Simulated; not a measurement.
**CdBr2 (R-3m), clamped-ion strain scan**

Theory: DFT PBEsol, scalar-relativistic, plane waves, PAW. Settings: plane waves to 420 eV, k-mesh 6×6×6 (Γ-centred), Gaussian smearing 0.05 eV. No spin polarisation. Energies are free energies at this smearing, counted from the undisturbed cell; pressure is positive in compression.

The undisturbed cell (as given, not relaxed at this level; it stands at 0.6 GPa, and it needn't be the usual structure):

```yaml
crystal:
  lattice:
    - [1.97500, 1.14027, 6.22333]
    - [-1.97500, 1.14027, 6.22333]
    - [0.00000, -2.28053, 6.22333]
  atoms:
    - { symbol: Cd, position: [0.00000, 0.00000, 0.00000] }
    - { symbol: Br, position: [0.25000, 0.25000, 0.25000] }
    - { symbol: Br, position: [0.75000, 0.75000, 0.75000] }
```

The cell holds layers and no dispersion correction was added, so their binding is poorly described.

The cell is strained by ε times the Voigt pattern (0, 0, 0, 1, 0, 0) (xx, yy, zz, yz, xz, xy; engineering shear) with fractional coordinates fixed.

```csv
ε,ΔE (meV/atom),"stress summed along the pattern (GPa, tension positive)",pressure (GPa),gap on the mesh (eV)
-0.0400,2.5,-0.71,0.7,2.65
-0.0300,1.4,-0.53,?,?
-0.0200,0.6,-0.35,0.6,2.69
-0.0100,0.2,-0.18,0.6,2.71
0.0000,0.0,0.00,0.6,2.73
0.0100,0.2,?,?,2.72
0.0200,0.6,0.35,0.6,2.71
0.0300,1.4,?,0.7,?
0.0350,1.9,0.61,0.7,2.69
0.0400,2.5,0.70,0.7,2.68
```

Problem. Give the withheld values.

Solution. pressure (GPa) at ε = -0.0300: 0.7; gap on the mesh (eV) at ε = -0.0300: 2.67; stress summed along the pattern (GPa, tension positive) at ε = 0.0100: 0.18; pressure (GPa) at ε = 0.0100: 0.6; stress summed along the pattern (GPa, tension positive) at ε = 0.0300: 0.53; gap on the mesh (eV) at ε = 0.0300: 2.70.

Cost: 9 of the runs behind this (PBEsol single point; inputs of 3 atoms) took 3.4 to 9.3 s of wall time each (median 6.5 s), on one thread of Arm Neoverse V1. Launch command: `dft run input.yaml --threads 1 --pin off --max-ram 2560MiB --backend cpu --events-out ev --progress --plain --runs-dir out`. The hosts were shared with other jobs. The program was a development build.
